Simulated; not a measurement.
# Th2NiC2 (I4/mmm): a single-point run

Wanted: a converged single-point run for Th2NiC2 (I4/mmm), and a check of what comes out. The structure is shown as the input types it.

Method: DFT PBE, scalar-relativistic, plane waves, PAW, computed with an electronic-structure code.

12 further runs of the same task are left out: 4 that didn't finish, 8 set aside as unsound or not needed.

## 1. The run

input.yaml reads:

```yaml
crystal:
  lattice:
    - [-1.885859085414, 1.885859085414, 6.149741238851]
    - [1.885859085414, -1.885859085414, 6.149741238851]
    - [1.885859085414, 1.885859085414, -6.149741238851]
  atoms:
    - { symbol: c, position: [0.1559352464383, 0.1559352464383, -2.492014056543e-35] }
    - { symbol: C, position: [0.8440647535617, 0.8440647535617, -1.654493523822e-35] }
    - { symbol: Ni, position: [3.377113582074e-37, 5.36371193449e-36, 5.823778445534e-36], spin: 0.8 }
    - { symbol: Th, position: [0.3539910684853, 0.3539910684853, 7.167310173892e-36] }
    - { symbol: Th, position: [0.6460089315147, 0.6460089315147, -4.225016302354e-35] }
basis:
  ecutwfc: 420
  ecutrho_ratio: 4
kpoints:
  mp_grid: { grid: [8, 8, 8] }
hamiltonian:
  xc: pbe
scf:
  occupations: { method: gaussian, width: 0.05 }
  max_iter: 60
output:
  forces: true
  stress: true
magnetization:
  spin_polarized: true
```

Command:

```sh
dft run input.yaml --threads 8 --pin off --max-ram 12288MiB --backend cpu --events-out ev --progress --plain --runs-dir out
```

Q: Will this input give a usable result? If not, why, and what should change?

Nothing was computed: the input was turned down at the start. Its message: «line 7 column 17: `c` is not an element symbol (H … Og, case-exact)»

The element symbol can't be resolved, so no basis or potential can be found for that atom.

What to do: mend the symbol.
